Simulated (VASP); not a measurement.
Write the native input for VASP 6.6.1 that does the following.

| Property | Result |
| --- | --- |
| Task | single point |
| Functional | PBEsol |
| Dispersion | D3(BJ) |
| Potentials or basis | VASP PAW PBE potentials, release 64 (Ba_sv, O_h) |
| Cutoff | 900 eV |
| k mesh | 6 × 6 × 6 |
| Occupations | tetrahedron |
| Spin | spin-orbit coupling, no magnetisation |
| Further INCAR settings | ALGO = Fast; EDIFF = 1e-07; NBANDS = 28 |

The structure of BaO lies in POSCAR:

```
BaO
1.0
    0.0000000000      2.7500000000      2.7500000000
    2.7500000000      0.0000000000      2.7500000000
    2.7500000000      2.7500000000      0.0000000000
Ba O
1 1
Direct
    0.0000000000      0.0000000000      0.0000000000
    0.5000000000      0.5000000000      0.5000000000
```

One way to write it, as run:

INCAR

```
PREC = Accurate
ENCUT = 900
EDIFF = 1E-7
ISMEAR = -5
SIGMA = 0.05
LREAL = False
LASPH = True
NELM = 100
ALGO = Fast
ISIF = 2
LWAVE = False
LCHARG = True
LNONCOLLINEAR = True
MAGMOM = 0 0 0 0 0 0
LORBIT = 11
LSORBIT = True
GGA_COMPAT = False
GGA = PS
IVDW = 12
LVHAR = True
NBANDS = 28
```

KPOINTS

```
Automatic mesh
0
Gamma
  6 6 6
```

Potentials or basis: VASP PAW PBE potentials, release 64 (Ba_sv, O_h).

Launch:

```sh
$ cat potpaw_PBE.64/Ba_sv/POTCAR potpaw_PBE.64/O_h/POTCAR > POTCAR
$ mpirun -np 1 vasp_ncl > vasp.out
```

It gave:

The pressure is -0.9 GPa, the valence electrons inside the program's atomic spheres are Ba 7.98; O 3.30 and the dispersion energy per atom is -0.263 eV.

Caveat: the cutoff is under 1.25 times the usual one of these potentials, so pressure, stress and relaxed cells hold a basis-set (Pulay) error; the PAW data sets were made with another functional, which shifts forces and pressure a little.

Run time: 4 min on 1 thread of Intel(R) Xeon(R) Platinum 8559C (Emerald Rapids), on a shared host, peak memory 0.51 GiB.
